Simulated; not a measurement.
# CuI: the effect of target pressure

The system is CuI.

```xyz
4
Lattice="4.0902 0.0000 0.0000 0.0000 4.0902 0.0000 0.0000 0.0000 6.5515" Properties=species:S:1:pos:R:3 pbc="T T T"
I     0.0000    2.0451    4.8680
I     2.0451    0.0000    1.6835
Cu    0.0000    0.0000    0.0000
Cu    2.0451    2.0451    0.0000
```

Measurements of this composition are mostly on another form, of space group No. 216.

Alike in all runs:

| Property | Result |
| --- | --- |
| Program | unnamed code |
| Task | relaxation of cell and atoms |
| Functional | PBEsol |
| Potentials or basis | all-electron LAPW, scalar-relativistic |
| Basis error allowed | 0.002 eV/atom |
| k mesh | 7 × 7 × 4 |
| Occupations | fermi-dirac, width 0.05 eV |
| Spin | no spin polarisation |

Each run relaxes the cell or the atoms first.

```tsv
target pressure	relaxed volume (Å³/atom)	gap on the mesh (eV)
0 GPa	25.99	1.52
5 GPa	22.00	1.47
10 GPa	20.42	1.49
20 GPa	?	?
30 GPa	17.33	0.83
```

Question: What does the run with target pressure 20 GPa give?

Answer: Relaxed volume 18.54 Å³/atom; gap on the mesh 1.19 eV.

Worked out: In Murnaghan's law V^(-B') rises as a straight line in P. The other rows fit best with B' = 5.8, V0 = 26.05 Å³/atom and B0 = 18 GPa, which gives 18.44 Å³/atom at 20 GPa, against the run's 18.54. A parabola through the other rows of the gap on the mesh, of slope -0.0317 eV per GPa there, gives 1.24 eV, against the run's 1.19.

Caveats: spin-orbit coupling is left out, which moves the levels of the heavy elements; an odd mesh through Γ misses points on the zone boundary, where band edges often lie; this functional lacks dispersion, which binds the layers, so the pressure and a relaxed spacing across them are unreliable; the volume moved by over 15 % (some runs).

Time and hardware: 5 timed runs behind this (PBEsol cell relaxation; inputs of 4 atoms) took 96 s to 4.1 min of wall time each (median 3.5 min), on 2 threads of Intel Xeon at 2.5 GHz (Skylake/Cascade Lake). Launch command: `dft run input.yaml --threads 2 --pin off --max-ram 8192MiB --backend cpu --events-out ev --progress --plain --runs-dir out`. The hosts were shared, so the times are rough. The program was a development build.
